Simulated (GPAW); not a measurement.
## SiB6 in GPAW: convergence with smearing width (eV)

SiB6:

```
CELL_PARAMETERS angstrom
4.13000 0.00000 0.00000
0.00000 4.13000 0.00000
0.00000 0.00000 4.13000
ATOMIC_POSITIONS crystal
Si 0.00000 0.00000 0.00000
B 0.50000 0.50000 0.79000
B 0.50000 0.50000 0.21000
B 0.50000 0.79000 0.50000
B 0.79000 0.50000 0.50000
B 0.50000 0.21000 0.50000
B 0.21000 0.50000 0.50000
```

```yaml
Program: GPAW 26.7.0
Task: convergence study
Functional: PBE
Potentials_or_basis: GPAW PAW data sets (gpaw-data 1.2.1)
Cutoff: 800 eV
Basis: pw
k_mesh: 5 × 5 × 5
Occupations: gaussian, width 0.5 eV
Spin: no spin polarisation
```

These are the settings of the first run; the series varies smearing width (eV), with any setting tied to it.

Hardware: 1 thread of AMD EPYC 7R13 Processor (Zen 3) (shared host).

**Question.** The values tried are 0.5, 0.3, 0.2, 0.15, 0.1, 0.05, 0.025, 0.01, loosest first. From which on does the energy stay within 1 meV/atom of the tightest run that finished?

**Answer.** From 0.3 on.

| smearing width (eV) | energy less the tightest run, at zero smearing (meV/atom) | pressure (GPa) | largest force (eV/Å) | gap on the mesh (eV) | SCF cycles | CPU time (s) | peak memory (GiB) |
| --- | --- | --- | --- | --- | --- | --- | --- |
| 0.5 | 1.04 | 4.04 | 2.719 | 0.577 | 11 | 14 | 0.19 |
| 0.3 | 0.44 | 3.88 | 2.671 | 0.554 | 11 | 14 | 0.19 |
| 0.2 | 0.13 | 3.82 | 2.650 | 0.545 | 11 | 14 | 0.19 |
| 0.15 | 0.02 | 3.80 | 2.645 | 0.542 | 10 | 13 | 0.19 |
| 0.1 | 0.00 | 3.80 | 2.643 | 0.542 | 10 | 14 | 0.19 |
| 0.05 | 0.00 | 3.80 | 2.643 | 0.542 | 10 | 13 | 0.19 |
| 0.025 | 0.00 | 3.80 | 2.643 | 0.542 | 10 | 13 | 0.19 |
| 0.01 | 0.00 | 3.80 | 2.643 | 0.542 | 10 | 14 | 0.19 |

Against the tightest run, the pressure stays within 0.1 GPa from 0.3 on; the largest force stays within 0.005 eV/Å from 0.15 on; the gap on the mesh stays within 0.01 eV from 0.2 on. The tightest run that finished is the yardstick and may itself not be fully converged.

Caveat, for the tightest run too: an odd mesh through Γ misses points on the zone boundary, where band edges often lie; forces of over 1 eV/Å show positions far from the minimum, so gaps and moduli don't describe the material at rest.
